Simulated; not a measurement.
CsCl: energy along a strain

CsCl, Pm-3m, a = 4.123 Å (as given, not relaxed at this level: 1.0 GPa). The program: PBE, PAW, 420 eV, Γ-centred 6×6×6 mesh on 2 atoms, Gaussian smearing 0.05 eV; no spin polarisation. Cell vectors (Å): 4.123 0.000 0.000; 0.000 4.123 0.000; 0.000 0.000 4.123. The cell is strained by x per cent times the pattern (0 0 0 0 1 0) in the order xx yy zz yz xz xy (engineering shears), with fractional coordinates held. y is the free energy over the start, V0 = 35.044 Å³/atom. Symmetry makes y even in x. Points with a strain past 8.5 % were computed too (4) and aren't used here.

| x (%) | y (meV/atom) |
| --- | --- |
| -7.50 | 5.28 |
| 0.00 | 0.00 |
| 1.87 | 0.32 |
| 3.75 | 1.30 |
| 5.62 | ? |

Problem. Fit y = c2 x² + c4 x⁴ to the other rows, get the stiffness along the pattern, and predict the missing energy.

Solution. Least squares on the rows shown. y = 0.09192 x² + 3.469×10⁻⁵ x⁴. The clamped-ion stiffness p·C·p = 2 × 0.9192 eV × 160.2 / 35.044 Å³ = 8.4 GPa, which is C55 in these axes (C44 of the cubic crystal) (second derivative at the start, which stands under stress). At x = 5.62 the fit asked for gives 2.94 meV/atom. The run gave 2.94 meV/atom, the same to the digits shown.

Run times: 9 of the runs behind this (PBE single point; inputs of 2 atoms) needed 1.5 to 3.6 s of wall time each (median 2.8 s), on one thread of Arm Neoverse V1. Launch command: `dft run input.yaml --threads 1 --pin off --max-ram 2560MiB --backend cpu --events-out ev --progress --plain --runs-dir out`. The hosts were shared, and the program was a development build.
